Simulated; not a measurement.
Two-dimensional strain map in Na2S

Computed with DFT PBEsol, scalar-relativistic, plane waves, PAW. Settings: plane waves to 420 eV, k-mesh 8×8×8 (Γ-centred), Gaussian smearing 0.05 eV. No spin polarisation. Energies are free energies at this smearing, counted from the undisturbed cell; pressure is positive in compression.

The starting cell (as given, not relaxed at this level; it stands at -0.3 GPa):

```xyz
3
Lattice="0.0000 3.2630 3.2630 3.2630 0.0000 3.2630 3.2630 3.2630 0.0000" Properties=species:S:1:pos:R:3 pbc="T T T"
Na    1.6315    1.6315    1.6315
Na    4.8945    4.8945    4.8945
S     0.0000    0.0000    0.0000
```

The cell is strained by p along both x and y and by q along z, fractional coordinates fixed. Points are written (p, q).

Energy above the undisturbed cell in meV/atom (a dash: not computed):

```
 p \ q  -0.080  -0.040  0.000  0.040  0.080
-0.080   144.9    97.3   68.9   57.9   62.5
-0.040    58.8    28.2   13.8   13.9   27.2
 0.000    23.1     4.6    0.0    7.9   27.0
 0.040    26.8    16.5   18.5   31.5   54.2
 0.080    60.9    56.0   62.1   78.0  102.7
```

Pressure in GPa:

| p \ q | -0.080 | -0.040 | 0.000 | 0.040 | 0.080 |
| --- | --- | --- | --- | --- | --- |
| -0.080 | 11.8 | 8.8 | 6.3 | 4.2 | 2.4 |
| -0.040 | 6.3 | 4.2 | 2.4 | 0.9 | -0.3 |
| 0.000 | 2.4 | 0.9 | -0.3 | -1.3 | -2.2 |
| 0.040 | -0.3 | -1.3 | -2.2 | -2.9 | -3.4 |
| 0.080 | -2.2 | -2.9 | -3.4 | -3.9 | -4.3 |

Gap on the k-mesh in eV:

```
 p \ q  -0.080  -0.040  0.000  0.040  0.080
-0.080    3.30    3.09   2.87   2.64   2.40
-0.040    2.91    2.81   2.63   2.44   2.24
 0.000    2.56    2.47   2.39   2.24   2.08
 0.040    2.25    2.17   2.11   2.04   1.91
 0.080    1.96    1.90   1.85   1.80   1.75
```

Cost: 25 of the runs behind this (PBEsol single point; inputs of 3 atoms) took 1.3 to 4.3 s of wall time each (median 2.7 s), on one thread of Arm Neoverse V2. Launch command: `dft run input.yaml --threads 1 --pin off --max-ram 2560MiB --backend cpu --events-out ev --progress --plain --runs-dir out`. The hosts were shared with other jobs. The program was a development build.
